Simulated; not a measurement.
# Tl2MoO4: field gradients at two levels of theory

Cell: a Materials Project structure (computed, not necessarily an observed phase), taken as it stands.

Space group P-3m1 (No. 164); a = 6.1820, c = 8.3099 Å, γ = 120.00°.

```
site  Wyckoff  site symmetry       x       y       z
 Tl1       2d            3m.  0.3333  0.6667  0.3198
 Tl2       1b           -3m.  0.0000  0.0000  0.5000
 Tl4       1a           -3m.  0.0000  0.0000  0.0000
  Mo       2d            3m.  0.6667  0.3333  0.1833
  O7       6i            .m.  0.1784  0.3569  0.7430
  O8       2d            3m.  0.6667  0.3333  0.9698
```

One atom of each set is listed.

First run. Method: Kohn–Sham DFT, PBE, plane waves and PAW, scalar-relativistic, 420 eV cutoff, Γ-centred 5×5×3 k-points, Fermi–Dirac smearing 0.02 eV.

```json
{"site": "Tl1", "V_zz (10²¹ V/m²)": "-21.9", "η": "0.00"}
{"site": "Tl2", "V_zz (10²¹ V/m²)": "-11.22", "η": "0.00"}
{"site": "Tl4", "V_zz (10²¹ V/m²)": "-11.98", "η": "0.00"}
{"site": "Mo", "V_zz (10²¹ V/m²)": "-1.67", "η": "0.00"}
{"site": "O7", "V_zz (10²¹ V/m²)": "0.87", "η": "0.68"}
{"site": "O8", "V_zz (10²¹ V/m²)": "3.09", "η": "0.00"}
```

Second run. The same atoms and settings, except that spin–orbit coupling is included (fully relativistic PAW files).

Q: What does the second run give?

A: 

| site | V_zz | η | change of V_zz |
| --- | --- | --- | --- |
| Tl1 | -22.7 | 0.00 | -0.83 |
| Tl2 | -11.70 | 0.00 | -0.48 |
| Tl4 | -12.60 | 0.00 | -0.62 |
| Mo | -1.62 | 0.00 | +0.05 |
| O7 | 0.87 | 0.67 | 0.00 |
| O8 | 3.27 | 0.00 | +0.18 |

The largest change of V_zz is on Tl1, from -21.9 to -22.7. In per cent, |V_zz| changes by +4 to +5 on Tl, -3 on Mo, 0 to +6 on O (all sites that start above 0.5).

The largest force is 0.4 eV/Å, so the atoms aren't at the calculated equilibrium and relaxing them would move these values.

Time and hardware: of two timed runs behind this (inputs of 14 atoms), the shorter took 24 s of wall time and the longer 2.8 min, on one thread of Intel Xeon Platinum 8259CL (Skylake/Cascade Lake). Launch command: `dft run input.yaml --threads 1 --pin off --max-ram 2560MiB --backend cpu --events-out ev --progress --plain --runs-dir out`. The hosts were shared with other jobs. The program was a development build.
